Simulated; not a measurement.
**Hf2S: tests of the settings**

An exercise on one series of results from a longer session: the logs are not shown, and one member is left open.

Computed with an electronic-structure code (DFT PBE, scalar-relativistic, plane waves, PAW for the base; runs at other levels say so in their headings and inputs, unless a step's input says otherwise).

### The structure to begin with

It takes space group P6_3/mmc (No. 194, hexagonal). Conventional cell: a = 3.374 Å, b = 3.374 Å, c = 11.717 Å, α = 90.00°, β = 90.00°, γ = 120.00°. Hf (site symmetry 3m) is surrounded by 3 S at 2.62 Å. S (site symmetry -6m2) has 6 Hf at 2.62 Å as nearest neighbours.

Coordinates:

```
Hf S
1.0
     3.37427    0.00000    0.00000
    -1.68714    2.92221    0.00000
     0.00000    0.00000   11.71741
Hf S
4 2
Direct
  0.66667 0.33333 0.89981
  0.33333 0.66667 0.39981
  0.66667 0.33333 0.60019
  0.33333 0.66667 0.10019
  0.00000 0.00000 0.75000
  0.00000 0.00000 0.25000
```

Source of the structure: the Materials Project (structure only). It is taken as it stands there.

Set-up of the first run:

input.yaml reads:

```yaml
crystal:
  lattice:
    - [3.3742737662, 0.0, 0.0]
    - [-1.6871368831, 2.9222068008, 0.0]
    - [0.0, 0.0, 11.71740703]
  atoms:
    - { symbol: Hf, position: [0.66666667, 0.33333333, 0.89981164] }
    - { symbol: Hf, position: [0.33333333, 0.66666667, 0.39981164] }
    - { symbol: Hf, position: [0.66666667, 0.33333333, 0.60018836] }
    - { symbol: Hf, position: [0.33333333, 0.66666667, 0.10018836] }
    - { symbol: S, position: [0.0, 0.0, 0.75] }
    - { symbol: S, position: [0.0, 0.0, 0.25] }
basis:
  ecutwfc: 420
kpoints:
  mp_grid: { grid: [6, 6, 2] }
hamiltonian:
  xc: pbe
scf:
  occupations: { method: gaussian, width: 0.1 }
output:
  forces: true
  stress: true
  eigenvalues: true
```

The run is started by

```sh
dft run input.yaml --threads 1 --pin off --max-ram 2560MiB --backend cpu --events-out ev --progress --plain --runs-dir out
```

Steps of the session up to this table: Probe: one point at the start; Base run on a denser mesh; Relaxation, functional: LDA; Relaxing with functional PBEsol; Relaxing with functional PBE; Relaxation, functional: r2SCAN.

One table of the session follows, with a row left open; its other results are not shown here.

```
functional  a (Å)   c (Å)  volume (Å³/atom)
       LDA  3.319  11.563             18.39
    PBEsol  3.346  11.665             18.85
       PBE      ?       ?                 ?
    r2SCAN  3.382  11.740             19.38
```

**Question.** Estimate the row for PBE.

The run gave: a (Å): 3.388; c (Å): 11.805; volume (Å³/atom): 19.56. In the column «a (Å)» it is the highest.

Wall times with 6 atoms in the input, where recorded: PBE single point (2 runs), 5.4 to 28 s each; PBEsol cell relaxation, 2.5 min; LDA cell relaxation, 2.9 min; PBE cell relaxation, 3 min; r2SCAN cell relaxation, 5.7 min. They ran on one thread of Arm Neoverse V2. Each time covers all that its run computed. The hosts were shared, so the times are rough. The program was a development build.
